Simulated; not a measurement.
EuGe2:

```
Eu Ge
1.0
     4.35825    0.00000    0.00000
    -2.17913    3.77436    0.00000
     0.00000    0.00000    4.29063
Eu Ge
1 2
Cartesian
  0.0000 0.0000 0.0000
  0.0000 2.5162 2.0778
  2.1791 1.2581 2.2128
```

The cell comes from a database or a generator and needn't be the stable form of this composition.

Base run:

| Property | Result |
| --- | --- |
| Program | unnamed code |
| Functional | r2SCAN |
| Potentials or basis | built-in PAW |
| Cutoff | 500 eV (not typed: the program's choice for these potentials) |
| k mesh | 5 × 5 × 5 |
| Occupations | fermi-dirac, width 0.05 eV |
| Spin | collinear spin, ferromagnetic start |
| Starting moments | [7.0, 0.0, 0.0] μB |

Its results: band gap on the k mesh none (metal or under the smearing width); pressure 0.2 GPa; net moment 6.88 μB per cell; site moments Eu +6.79; Ge -0.03 μB.

Task: The run is repeated on the same cell with these changes: hubbard terms from none to Eu f U = 3 eV; hubbard projectors from none to ortho-atomic (the default). What comes out?

Result: Band gap on the k mesh none (metal or under the smearing width); pressure 1.4 GPa; net moment 7.00 μB per cell; site moments Eu +6.89; Ge -0.02 μB.

Caveats: the magnetic or orbital state may not be the lowest; spin-orbit coupling is left out, which moves the levels of the heavy elements; the PAW data sets come from PBE, with cores solved anew for the run's functional, which leaves a small shift of forces and pressure; without U or exact exchange the f levels are misplaced, which can close gaps and shift moments and volumes (some runs).

Of two timed runs behind this (inputs of 3 atoms), the shorter needed 17 s of wall time and the longer 20 s, on 2 threads of Intel Xeon Platinum 8488C (Sapphire Rapids). Launch command: `dft run input.yaml --threads 2 --pin off --max-ram 5632MiB --backend cpu --events-out ev --progress --plain --runs-dir out`. The hosts were shared, and the program was a development build.
